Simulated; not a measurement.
# Co3Mo (Pm-3m): further runs, part 2 of 2

The steps go on from the part before.

## (3) Single point, PBEsol, collinear spin, ferromagnetic start

input.yaml

```yaml
crystal:
  lattice:
    - [3.5626663367, 0.0, 0.0]
    - [0.0, 3.5626663367, 0.0]
    - [0.0, 0.0, 3.5626663367]
  atoms:
    - { symbol: Mo, position: [0.0, 0.0, 0.0], spin: 0.2571428571 }
    - { symbol: Co, position: [0.0, 0.5, 0.5], spin: 0.5142857143 }
    - { symbol: Co, position: [0.5, 0.0, 0.5], spin: 0.5142857143 }
    - { symbol: Co, position: [0.5, 0.5, 0.0], spin: 0.5142857143 }
hamiltonian:
  xc: pbesol
  pseudopotentials: { kind: paw }
magnetization:
  spin_polarized: true
  initial_magnetization: 1.8
  spin_locking: { lock_magnetization: hard }
kpoints:
  mp_grid: { grid: [6, 6, 6] }
scf:
  occupations: { method: fermi_dirac, width: 0.05 }
  lower_state_search: "off"
output:
  forces: true
  stress: true
  eigenvalues: true
```

Potentials or basis: built-in PAW.

On the command line:

```sh
dft run input.yaml --threads 2 --pin off --max-ram 5632MiB --backend cpu --events-out ev --progress --plain --runs-dir out
```

Standard output:

```text
Warning: output.stress: scf.convergence.dr2_threshold = 1e-7 eV (the SCF's general default) is looser than the 4e-10 eV advised for a printed stress (1e-10 eV for each atom of the cell: 4). What an SCF threshold leaves in a stress goes as its square root, and in the free energy as the threshold itself, and one threshold admits the most on a small cell: of the crystals measured, under no hybrid functional and no lock of the moments, on runs that ended without the residual-converged pass, on stresses that held no estimate of that error, the worst erred by over 100 MPa in a component at 1e-7 eV an atom and by under 5 at 1e-10. Set scf.convergence.dr2_threshold to 4e-10 eV or tighter. The threshold is an SCF's pass mark: one that does not reach it within its budget of iterations ends unconverged, or closes short of it on a stop that the run arms, and scf.convergence.dr2_threshold's page says what that costs each kind of run
Warning: RAYON_NUM_THREADS=2 ignored (pool sized by the plan → 2); use --threads N
Engine: dft, aarch64-unknown-linux-gnu
Pseudopotentials: kind: paw
Pseudopotential: Mo, paw, valence charge 14, recommended cutoff 420 eV (normal), Mo.paw
Pseudopotential: Co, paw, valence charge 17, recommended cutoff 420 eV (normal), Co.paw
Functional definition: PBEsol
  exchange = pbesol_x
  correlation = pbesol_c
Crystal: 4 atoms, lattice volume = 45.219 Å³
Basis set: ecut = 420 eV, 895 PW (Γ), exchange–correlation on 48×48×48 points (8 copies of the dense FFT grid, shifted against one another)
Bands: 41, of which v1, the nominal top of the filled ones, is band 33 counted from 1 (32 counted from 0)
Symmetry: 48 space group operations
Space group: Pm-3m (ITA 221), of the structure as read, at distance tolerance 3.6e-5 Å
Magnetic group: BNS 221.92 (UNI 1594), of the structure as read, at distance tolerance 3.6e-5 Å
k-points: 20 of 216
Non-local potential: Mo, projectors of the file, l = 0: 3, l = 1: 2, l = 2: 2, l = 3: 1
Non-local potential: Co, projectors of the file, l = 0: 3, l = 1: 2, l = 2: 3, l = 3: 1
PAW form: soft (Blöchl's): semilocal exchange-correlation on the pseudo side does not see the compensation charge
PAW frozen core: Mo, regenerated for the run's functional, and the local potential with it (the file was generated under x = pbe(κ = 0.804, μ = 0.2195149727645171), c = pbe(β = 0.06672455060314922))
PAW frozen core: Co, regenerated for the run's functional, and the local potential with it (the file was generated under x = pbe(κ = 0.804, μ = 0.2195149727645171), c = pbe(β = 0.06672455060314922))
PAW one-centre angular grid: Mo, 590 points (default); XC on 64 Gauss nodes
PAW one-centre angular grid: Co, 590 points (default); XC on 64 Gauss nodes
Initial density: superposition of atomic densities (chi_scale 0.1, normalization cell)
Starting moments: Σ|m| = 1.8 μB on 4 of 4 sites
Initial wavefunctions: pseudopotential atomic-orbital guess
Functional: x = pbesol(κ = 0.804, μ = 0.12345679012345678), c = pbesol(β = 0.046)
SCF iter   1: F=—  HF=-20180.784211 eV  |F-HF|=—  |Δ(HF+E_count)|=         —  Δρ=1.07e-1 (↑1.07e-1 ↓8.48e-2)  dr2=2.78e1  dr2_m=1.11e-1  M=1.800 μB ∫|m|=1.801 μB  β_m=0.30  ethr=3.10e-3  ⟨swp⟩=5.3  Hψ=5259  notcnv=0  defer=2
preconditioner: auto → Kerker (q_TF=auto, 2.898 Å⁻¹)  [metal: Δε(μ)=0.032 eV  Ē_g=11.095 eV  σ=0.050 eV  W_gap=0.16  n_scr=18 (ndim 8)  ℏωp=34.5 eV  f_vac=0.000  D(μ)=4.83/eV (n_scr^D=80)]
spin=Collinear: Kerker preconditioning applied to the charge; magnetization (m = ρ↑ − ρ↓) channel mixes plain (no charge-response kernel on spin).
SCF iter   2: F=—  HF=-20177.767659 eV  |F-HF|=—  |Δ(HF+E_count)|=    3.02e0  Δρ=6.66e-2 (↑4.94e-2 ↓6.66e-2)  dr2=4.56e0  dr2_m=9.68e-2  M=1.800 μB ∫|m|=1.806 μB  β_m=0.32  ethr=3.10e-3  ⟨swp⟩=3.0  Hψ=3137  notcnv=0  defer=39
SCF iter   3: F=—  HF=-20176.867287 eV  |F-HF|=—  |Δ(HF+E_count)|=   9.00e-1  Δρ=3.06e-2 (↑2.81e-2 ↓3.06e-2)  dr2=2.06e0  dr2_m=6.22e-2  M=1.800 μB ∫|m|=1.819 μB  β_m=0.43  ethr=3.10e-3  ⟨swp⟩=2.1  Hψ=2620  notcnv=0  defer=31
SCF iter   4: F=—  HF=-20176.514662 eV  |F-HF|=—  |Δ(HF+E_count)|=   3.53e-1  Δρ=2.21e-2 (↑1.08e-2 ↓2.21e-2)  dr2=4.69e-1  dr2_m=1.82e-2  M=1.800 μB ∫|m|=1.899 μB  β_m=0.71  ethr=3.10e-3  ⟨swp⟩=2.4  Hψ=2779  notcnv=0  defer=28
SCF iter   5: F=—  HF=-20176.559880 eV  |F-HF|=—  |Δ(HF+E_count)|=   4.52e-2  Δρ=1.89e-2 (↑1.89e-2 ↓1.46e-2)  dr2=7.04e-1  dr2_m=4.30e-3  M=1.800 μB ∫|m|=1.920 μB  β_m=0.77  ethr=7.21e-4  ⟨swp⟩=2.6  Hψ=2883  notcnv=0  defer=24
SCF iter   6: F=—  HF=-20176.505043 eV  |F-HF|=—  |Δ(HF+E_count)|=   5.48e-2  Δρ=9.99e-3 (↑9.99e-3 ↓7.24e-3)  dr2=1.73e-1  dr2_m=1.27e-3  M=1.800 μB ∫|m|=1.956 μB  β_m=0.89  ethr=7.21e-4  ⟨swp⟩=2.0  Hψ=1999  notcnv=0  defer=23
SCF iter   7: F=—  HF=-20176.489066 eV  |F-HF|=—  |Δ(HF+E_count)|=   1.60e-2  Δρ=1.03e-3 (↑3.16e-4 ↓1.03e-3)  dr2=7.33e-4  dr2_m=9.32e-5  M=1.800 μB ∫|m|=1.985 μB  β_m=0.83  ethr=2.67e-4  ⟨swp⟩=2.0  Hψ=1949  notcnv=0  defer=23
SCF iter   8: F=—  HF=-20176.489226 eV  |F-HF|=—  |Δ(HF+E_count)|=   1.60e-4  Δρ=9.60e-4 (↑6.15e-4 ↓9.60e-4)  dr2=1.40e-3  dr2_m=1.42e-5  M=1.800 μB ∫|m|=1.989 μB  β_m=0.83  ethr=1.13e-6  ⟨swp⟩=2.0  Hψ=2285  notcnv=0  defer=23
SCF iter   9: F=—  HF=-20176.489104 eV  |F-HF|=—  |Δ(HF+E_count)|=   1.21e-4  Δρ=1.60e-4 (↑6.23e-5 ↓1.60e-4)  dr2=3.17e-5  dr2_m=1.48e-6  M=1.800 μB ∫|m|=1.990 μB  β_m=0.91  ethr=1.13e-6  ⟨swp⟩=1.2  Hψ=1648  notcnv=0  defer=23
SCF iter  10: F=—  HF=-20176.489105 eV  |F-HF|=—  |Δ(HF+E_count)|=   8.61e-7  Δρ=2.77e-5 (↑1.35e-5 ↓2.77e-5)  dr2=7.05e-7  dr2_m=8.91e-8  M=1.800 μB ∫|m|=1.990 μB  β_m=0.96  ethr=4.88e-8  ⟨swp⟩=1.7  Hψ=1831  notcnv=0  defer=23
SCF iter  11: F=—  HF=-20176.489105 eV  |F-HF|=—  |Δ(HF+E_count)|=   4.51e-8  Δρ=1.05e-5 (↑6.30e-6 ↓1.05e-5)  dr2=1.05e-7  dr2_m=2.89e-9  M=1.800 μB ∫|m|=1.991 μB  β_m=0.98  ethr=1.09e-9  ⟨swp⟩=2.0  Hψ=2331  notcnv=0  defer=23
SCF iter  12: F=-20176.489105 eV  HF=-20176.489105 eV  |F-HF|=8.48e-10  |Δ(HF+E_count)|=   6.05e-9  Δρ=1.17e-6 (↑8.39e-7 ↓1.17e-6)  dr2=1.04e-9  dr2_m=1.46e-10  M=1.800 μB ∫|m|=1.991 μB  ethr=1.54e-10  ⟨swp⟩=6.5  Hψ=5066  notcnv=0
SCF 1 converged in 12 iterations: F = -20176.489105 eV  dr2 = 1.04e-9
SCF converged after 12 iterations
Stability checked in part: among states of this total moment the steps that led to this state did not find it unstable. No probe was made; neither looks for a lower state of another moment (fixed_total_moment; see scf.lower_state_search)
Magnetization: 1.8000 μB (33.4000 up, 31.6000 down)
Absolute magnetization: 1.9919 μB (∫|ρ↑−ρ↓|, with the PAW one-centre terms)
Spin contamination: 0.0342 ħ² per cell (⟨S²⟩ above its minimum at these occupations)
Per-site moments (μB) at R_I (Å): [(0.009183929103967842, 1.0391640293865623), (0.6248996972459329, 1.0391640293865623), (0.6248996972459328, 1.0391640293865623), (0.6248996972459326, 1.0391640293865623)]
Free energy (F): -20176.489105 eV
Harris-Foulkes:  -20176.489105 eV  (|F-HF|=8.48e-10)
Internal energy: -20176.450434 eV  (E = F + TS)
E sigma→0 (E₀):  -20176.469769 eV
Entropy (-TS):   -0.038671 eV (-9.668 meV/atom)
Fermi energy:    20.853871 (↑ 21.105102, ↓ 20.602640) eV
--- Per-component energies (eV) ---
  E_band       = -685.697972
  E_kinetic    = 1812.775829
  E_local      = -9307.681679  (includes V_loc(G=0)·N_el)
  E_nonlocal   = 1507.946076
  E_hartree    = 3877.184865
  E_xc         = -659.211489
  E_vxc        = -846.766097  (∫ρ·V_xc dr)
  E_paw        = -7590.705032  (= ΣΔE_a)
  E_vpaw       = -1606.341590  (= ΣTr[D̂ρ^β])
  E_aug_tail   = 0.000205  (compensation charges beyond the density's cutoff)
  E_ewald      = -9817.533765
  E_core_change = 0.774557  (= ΣΔE_core)
  E_smearing   = -0.038671  (= −TS)
  E_closure    = 0.000000  (closes the sum)
  Σ components = -20176.489105   (vs F -20176.489105, Δ=0.00e0)
--- Forces (eV/Å), atoms counted from 1 ---
  atom   1  Mo    -0.00000000    -0.00000000    -0.00000000
  atom   2  Co     0.00000000     0.00000000    -0.00000000
  atom   3  Co     0.00000000    -0.00000000     0.00000000
  atom   4  Co     0.00000000     0.00000000    -0.00000000
  max |Σ_I F_I| component: 4.03e-28 eV/Å
--- Stress (GPa, compression-positive) ---
       -2.413513       0.000000       0.000000
        0.000000      -2.413513       0.000000
        0.000000       0.000000      -2.413513
  P = ⅓ Tr σ = -2.4135 GPa (-24.135 kbar)
--- Band table (eV; the first three rows and the last of 40) ---
  k-point 0 ↑: bands = ["-74.3519", "-74.3041", "-74.3041", "-40.3786", "-37.8411", "-37.8411", "-37.8411", "-37.7413", "-37.7413", "-37.7413", "-37.6296", "-37.6296", "-37.6296", "-14.4829", "-14.4829", "-14.4829", "11.9718", "14.8770", "14.8770", "16.0698", "16.0698", "16.0698", "16.2965", "18.5815", "18.5815", "18.5815", "20.0073", "20.0073", "20.4623", "20.7227", "20.7227", "20.7227", "22.2778", "22.2778", "23.4643", "23.4643", "23.4643", "23.6800", "23.6800", "23.6800", "31.9548"]
  k-point 1 ↑: bands = ["-74.3490", "-74.3069", "-74.3041", "-40.3812", "-37.8336", "-37.8336", "-37.8263", "-37.7435", "-37.7435", "-37.7419", "-37.6410", "-37.6347", "-37.6347", "-14.5074", "-14.4842", "-14.4842", "12.3679", "15.1049", "15.1277", "16.2182", "16.2598", "16.2598", "16.4364", "18.3985", "18.7144", "18.7144", "19.8484", "20.0463", "20.1426", "20.1426", "20.3088", "20.7231", "21.5378", "22.0673", "22.1305", "22.1305", "23.0905", "23.4307", "25.4875", "25.4875", "31.9387"]
  k-point 2 ↑: bands = ["-74.3416", "-74.3141", "-74.3040", "-40.3863", "-37.8152", "-37.8152", "-37.7888", "-37.7508", "-37.7508", "-37.7433", "-37.6719", "-37.6455", "-37.6455", "-14.5560", "-14.4868", "-14.4868", "13.4489", "15.4949", "15.6545", "16.6321", "16.7944", "16.8161", "16.8161", "17.9138", "18.9205", "18.9205", "19.1222", "19.1222", "19.4164", "19.8328", "19.9824", "20.1645", "20.7239", "21.0533", "21.0533", "21.6668", "22.2785", "23.3681", "27.6959", "27.6959", "30.9403"]
  k-point 19 ↓: bands = ["-73.5671", "-73.5671", "-73.5671", "-40.3537", "-37.1527", "-37.1527", "-37.1527", "-37.0636", "-36.9739", "-36.9739", "-36.9739", "-36.8056", "-36.8056", "-14.5279", "-14.5279", "-14.5279", "15.2902", "15.2902", "15.2902", "16.6975", "18.9159", "18.9159", "19.0333", "19.0333", "19.0333", "19.1290", "19.1290", "19.1290", "20.1912", "21.3038", "21.3038", "21.3038", "21.3092", "21.3092", "21.3092", "22.5020", "22.5020", "22.5020", "23.0506", "23.0506", "30.0057"]
```

It took 2.9 s on 2 threads of Arm Neoverse V1, shared host; peak memory 0.34 GiB.

Results:

* Free energy: -20176.4891 eV
* Pressure: -2.4 GPa
* Net moment: 1.80 μB per cell
* Absolute moment: 1.99 μB per cell
* Site moments: Mo +0.01; Co +0.62 μB

Caveat: the total moment is fixed, so each spin has its own Fermi level; the PAW data sets come from PBE, with cores solved anew for the run's functional, which leaves a small shift of forces and pressure; the thresholds are loose for stress.

## (4) Single point, PBEsol, collinear spin, ferromagnetic start

input.yaml

```yaml
crystal:
  lattice:
    - [3.5626663367, 0.0, 0.0]
    - [0.0, 3.5626663367, 0.0]
    - [0.0, 0.0, 3.5626663367]
  atoms:
    - { symbol: Mo, position: [0.0, 0.0, 0.0], spin: 0.5 }
    - { symbol: Co, position: [0.0, 0.5, 0.5], spin: 1.0 }
    - { symbol: Co, position: [0.5, 0.0, 0.5], spin: 1.0 }
    - { symbol: Co, position: [0.5, 0.5, 0.0], spin: 1.0 }
hamiltonian:
  xc: pbesol
  pseudopotentials: { kind: paw }
magnetization:
  spin_polarized: true
  initial_magnetization: 3.5
  spin_locking: { lock_magnetization: hard }
kpoints:
  mp_grid: { grid: [6, 6, 6] }
scf:
  occupations: { method: fermi_dirac, width: 0.05 }
  lower_state_search: "off"
output:
  forces: true
  stress: true
  eigenvalues: true
```

On the command line:

```sh
dft run input.yaml --threads 2 --pin off --max-ram 5632MiB --backend cpu --events-out ev --progress --plain --runs-dir out
```

Wall time 2.9 s (2 threads of Arm Neoverse V1, shared host); peak memory 0.35 GiB.

The run converged. Its results:

```yaml
Free_energy: -20175.9466 eV
Pressure: 3.5 GPa
Net_moment: 3.50 μB per cell
Absolute_moment: 3.60 μB per cell
Site_moments: Mo +0.28; Co +1.08 μB
```

Caveat: the total moment is fixed, so each spin has its own Fermi level; the PAW data sets come from PBE, with cores solved anew for the run's functional, which leaves a small shift of forces and pressure; the thresholds are loose for stress.

## (5) Single point, PBEsol, collinear spin, ferromagnetic start

input.yaml

```yaml
crystal:
  lattice:
    - [3.5626663367, 0.0, 0.0]
    - [0.0, 3.5626663367, 0.0]
    - [0.0, 0.0, 3.5626663367]
  atoms:
    - { symbol: Mo, position: [0.0, 0.0, 0.0], spin: 0.7428571429 }
    - { symbol: Co, position: [0.0, 0.5, 0.5], spin: 1.4857142857 }
    - { symbol: Co, position: [0.5, 0.0, 0.5], spin: 1.4857142857 }
    - { symbol: Co, position: [0.5, 0.5, 0.0], spin: 1.4857142857 }
hamiltonian:
  xc: pbesol
  pseudopotentials: { kind: paw }
magnetization:
  spin_polarized: true
  initial_magnetization: 5.2
  spin_locking: { lock_magnetization: hard }
kpoints:
  mp_grid: { grid: [6, 6, 6] }
scf:
  occupations: { method: fermi_dirac, width: 0.05 }
  lower_state_search: "off"
output:
  forces: true
  stress: true
  eigenvalues: true
  write_density: true
  write_potential: true
  elf: true
  volumetric_format: npy
```

On the command line:

```sh
dft run input.yaml --threads 2 --pin off --max-ram 5632MiB --backend cpu --events-out ev --progress --plain --runs-dir out
```

Run time: 3.8 s. Hardware: 2 threads of Arm Neoverse V1, shared host; peak memory 0.35 GiB.

It converged, with:

| Property | Result |
| --- | --- |
| Free energy | -20175.2309 eV |
| Pressure | 11.5 GPa |
| Net moment | 5.20 μB per cell |
| Absolute moment | 5.25 μB per cell |
| Site moments | Mo +0.57; Co +1.50 μB |

Caveat: the total moment is fixed, so each spin has its own Fermi level; the PAW data sets come from PBE, with cores solved anew for the run's functional, which leaves a small shift of forces and pressure; the thresholds are loose for stress.

## (6) Summary

```tsv
spin	fixed moment (μB)	pressure (GPa)	moment (μB)
collinear, program default start	0.0	-5.1	0.00
collinear, ferromagnetic start	1.8	-2.4	1.80
collinear, ferromagnetic start	3.5	3.5	3.50
collinear, ferromagnetic start	5.2	11.5	5.20
```

Alike in all rows: task single point; level PBEsol; potentials or basis built-in PAW; cell as given; k mesh 6 × 6 × 6; cutoff (eV) 420; smearing fermi-dirac 0.05 eV.

Caveats: the total moment is fixed, so each spin has its own Fermi level; the PAW data sets come from PBE, with cores solved anew for the run's functional, which leaves a small shift of forces and pressure; the thresholds are loose for stress.

Total energies depend on the potentials used, so only differences within one code and one set of settings carry meaning.
